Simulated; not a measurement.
NaScO2: how the energy converges with the cutoff

NaScO2, R-3m, a = 3.166 Å, c = 16.270 Å. The structure is a COD entry; whether it is the stable form wasn't checked. The program: PBE, PAW, cutoff varied, Γ-centred 9×9×9 mesh on 4 atoms, Gaussian smearing 0.02 eV; no spin polarisation. Single points at one geometry, the cutoff alone changed; ΔE is the energy at zero smearing over the run at 600 eV (runs within 0.3 meV/atom of it are left out). The runs up to 350 eV lie under the cutoff recommended for these PAW datasets.

| cutoff (eV) | ΔE (meV/atom) |
| --- | --- |
| 200 | 4381.39 |
| 250 | ? |
| 300 | 245.62 |
| 350 | 46.40 |
| 420 | 3.10 |

Problem. Assume ΔE falls exponentially with the cutoff, fit y = ln ΔE against x, the cutoff in eV, to the other rows, and predict the missing value.

Solution. y = 8.385, 5.504, 3.837, 1.131. Means x = 317.5, y = 4.7142; Σ(Δx)² = 25675, ΣΔxΔy = -840.9; the slope is their ratio. y = 15.11 − 0.03275 x, a factor of ten per 70 eV. At 250 eV this gives ΔE = 1014.85 meV/atom. The run gave 1121.70, a ratio of 0.90. Between neighbouring rows the decay runs from a factor of ten per 60 eV to one per 84 eV, so one exponential is only a rough guide.

Time and hardware: 7 of the runs behind this (PBE single point; inputs of 4 atoms) needed 1.4 to 5.3 s of wall time each (median 2.5 s), on 2 threads (processor not recorded). The program was a development build.
